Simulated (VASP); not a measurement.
Crystal: Ag5Pb2O6.

```
Ag Pb O
1.0
     5.94050    0.00000    0.00000
    -2.97025    5.14462    0.00000
     0.00000    0.00000    6.43490
Ag Pb O
5 2 6
Direct
  0.00000 0.00000 0.24120
  0.00000 0.00000 0.75880
  0.50000 0.00000 0.00000
  0.00000 0.50000 0.00000
  0.50000 0.50000 0.00000
  0.66667 0.33333 0.50000
  0.33333 0.66667 0.50000
  0.62085 0.00000 0.68920
  0.00000 0.62085 0.68920
  0.37915 0.37915 0.68920
  0.00000 0.37915 0.31080
  0.37915 0.00000 0.31080
  0.62085 0.62085 0.31080
```

```yaml
Program: VASP 6.6.1
Task: relaxation of cell and atoms
Functional: PBEsol
Potentials_or_basis: VASP PAW PBE potentials, release 64 (Ag, Pb_d, O)
Cutoff: 600 eV
k_mesh: 6 × 6 × 4
Occupations: gaussian, width 0.02 eV
Spin: no spin polarisation
```

At the start: pressure -0.6 GPa; volume 15.13 Å³/atom.

Task: Where does the relaxation end?

Result: Over 16 steps the energy falls by 7.2 meV/atom and the volume is 14.97 Å³/atom (-1.1 %); space group P-31m (No. 162, to 0.05 Å).

Step by step:
```csv
step,energy change (eV),largest force (eV/Å),pressure (GPa),volume (Å³)
1,0.0000,0.4600,-0.58,196.66
2,-0.0499,0.2030,0.30,195.11
3,-0.0561,0.1812,0.81,194.32
4,-0.0658,0.1652,-0.46,196.20
5,-0.0659,0.1672,-0.34,196.01
6,-0.0715,0.1684,-0.21,195.59
7,-0.0802,0.1626,0.18,194.36
8,-0.0856,0.1255,0.11,194.43
9,-0.0903,0.0380,-0.04,194.63
10,-0.0908,0.0434,-0.01,194.57
11,-0.0908,0.0424,-0.01,194.58
12,-0.0917,0.0326,0.00,194.56
13,-0.0929,0.0139,0.02,194.49
14,-0.0930,0.0144,0.03,194.47
15,-0.0930,0.0016,-0.06,194.60
16,-0.0930,0.0039,-0.04,194.57
```

Final structure:
```
Ag Pb O
1.0
     5.91218    0.00000    0.00000
    -2.95609    5.12009    0.00000
     0.00000    0.00000    6.42748
Ag Pb O
5 2 6
Direct
  0.00000 0.00000 0.21998
  0.00000 0.00000 0.78002
  0.50000 0.00000 0.00000
  0.00000 0.50000 0.00000
  0.50000 0.50000 0.00000
  0.66667 0.33333 0.50000
  0.33333 0.66667 0.50000
  0.62519 0.00000 0.69454
  0.00000 0.62519 0.69454
  0.37481 0.37481 0.69454
  0.00000 0.37481 0.30546
  0.37481 0.00000 0.30546
  0.62519 0.62519 0.30546
```

Caveat: the PAW data sets were made with another functional, which shifts forces and pressure a little; an odd number of electrons without spin polarisation forces a metal; a magnetic or distorted state may lie lower.

Time and hardware: the PBEsol cell relaxation behind this (13 atoms in its input) took 98 min (wall time) on one MPI rank of Intel Xeon Platinum 8259CL (Skylake/Cascade Lake). Launch command: `mpirun -np 1 vasp_std > vasp.out`. The host was shared, so the time is rough.
